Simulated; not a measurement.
Level of theory: DFT PBE, scalar-relativistic, plane waves, PAW. Settings: cutoff 420 eV, Γ-centred meshes spaced at most about 0.3 Å⁻¹, and about 0.25 Å⁻¹ or finer for metals (2π included), Gaussian smearing. No spin polarisation.

These are static total energies at zero pressure.

Question: Order these relaxed structures of TeRh by energy, lowest first, with the energy over the lowest of them.
A.

```xyz
4
Lattice="4.0621 0.0000 0.0000 -2.0310 3.5179 0.0000 0.0000 0.0000 5.6961" Properties=species:S:1:pos:R:3 pbc="T T T"
Te    0.0000    2.3453    1.4240
Te    2.0310    1.1726    4.2721
Rh    0.0000    0.0000    0.0000
Rh    0.0000    0.0000    2.8481
```

B.

```xyz
2
Lattice="0.0000 2.7376 2.7376 2.7376 0.0000 2.7376 2.7376 2.7376 0.0000" Properties=species:S:1:pos:R:3 pbc="T T T"
Te    0.0000    0.0000    0.0000
Rh    2.7376    2.7376    2.7376
```

Answer: A (0 meV/atom), B (241 meV/atom). Forms: A nickel arsenide type, P6_3/mmc; B rock salt type, Fm-3m. Counting Te atoms around Rh (those within 1.25 times the shortest such distance or 1.15 times the sum of covalent radii): A has Rh 6; B has Rh 6. Origin: A, reached from a cell as deposited in COD; B, invented.

Spin–orbit coupling, which can matter for Te, is left out. Cells relaxed within their symmetry can be saddle points. Some candidate types were left out of the draw beforehand, so a known form may be missing.
